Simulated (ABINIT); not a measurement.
Write the native input for ABINIT 10.8.3 (patched build) that does the following.

| Quantity | Value |
| --- | --- |
| Task | band structure |
| Functional | revPBE |
| Potentials or basis | JTH PAW PBE v2.0 |
| Cutoff | 544 eV |
| k mesh | 8 × 8 × 8 |
| Occupations | fermi-dirac, width 0.05 eV |
| Spin | no spin polarisation |
| Fine-grid cutoff | 1088.46 eV |
| Exchange and correlation inside the PAW spheres | full angular mesh (pawxcdev 0, this build's default; the released program takes 1) |

HgS:

```
Hg S
1.0
     0.00000    2.79076    2.79076
     2.79076    0.00000    2.79076
     2.79076    2.79076    0.00000
Hg S
1 1
Direct
  0.00000 0.00000 0.00000
  0.50000 0.50000 0.50000
```

Measurements of this composition are mostly on another form, of space group No. 152.

One way to write it, as run:

run.abi

```
# Datasets: ground state, then fixed potential
ndtset 2

# Pseudopotentials
pp_dirpath "./"
pseudos "Hg.GGA_PBE-JTH.xml, S.GGA_PBE-JTH.xml"

# Structure
acell 3.9467377124 3.9467377124 3.9467377124 Angstrom
rprim
     0.0000000000     0.7071067812     0.7071067812
     0.7071067812     0.0000000000     0.7071067812
     0.7071067812     0.7071067812     0.0000000000
ntypat 2
znucl 80 16
natom 2
typat 1 2
xcart
     0.0000000000     0.0000000000     0.0000000000
     2.7907650000     2.7907650000     2.7907650000 Angstrom

# Plane-wave basis
ecut 544.227725 eV
pawecutdg 40.0

# Exchange and correlation
ixc 14

# Bands and occupations
occopt 3
tsmear 0.00183747

# SCF cycle
nstep 100

# Output
iomode 3
prtwf 0
prteig 0
prtebands 0
prtden1 1

# Dataset 1
kptopt1 1
ngkpt1 8 8 8
nshiftk1 1
shiftk1 0.0 0.0 0.0
nband1 13
tolvrs1 1.0e-9

# Dataset 2: bands along G-X-W-K-G-L-U-W-L-K
iscf2 -2
getden2 1
nband2 17
nbdbuf2 2
tolwfr2 1.0e-12
kptopt2 -9
ndivsm2 5
prteig2 1
kptbounds2
     0.0000000000     0.0000000000     0.0000000000
     0.5000000000     0.0000000000     0.5000000000
     0.5000000000     0.2500000000     0.7500000000
     0.3750000000     0.3750000000     0.7500000000
     0.0000000000     0.0000000000     0.0000000000
     0.5000000000     0.5000000000     0.5000000000
     0.6250000000     0.2500000000     0.6250000000
     0.5000000000     0.2500000000     0.7500000000
     0.5000000000     0.5000000000     0.5000000000
     0.3750000000     0.3750000000     0.7500000000
```

Potentials or basis: JTH PAW PBE v2.0.

Command:

```bash
$ abinit run.abi > log 2>&1
```

It gave:

```
Pressure                                              : 1.2 GPa
Band gap on the k mesh                                : none (metal or under the smearing width)
Valence electrons inside the program's atomic spheres : Hg 9.87; S 3.49
```

Caveat: the PAW data sets were made with another functional, which shifts forces and pressure a little; spin-orbit coupling is left out, which moves the levels of the heavy elements.

It took 67 s on 1 thread of Arm Neoverse V2 (shared host), peak memory 0.13 GiB.
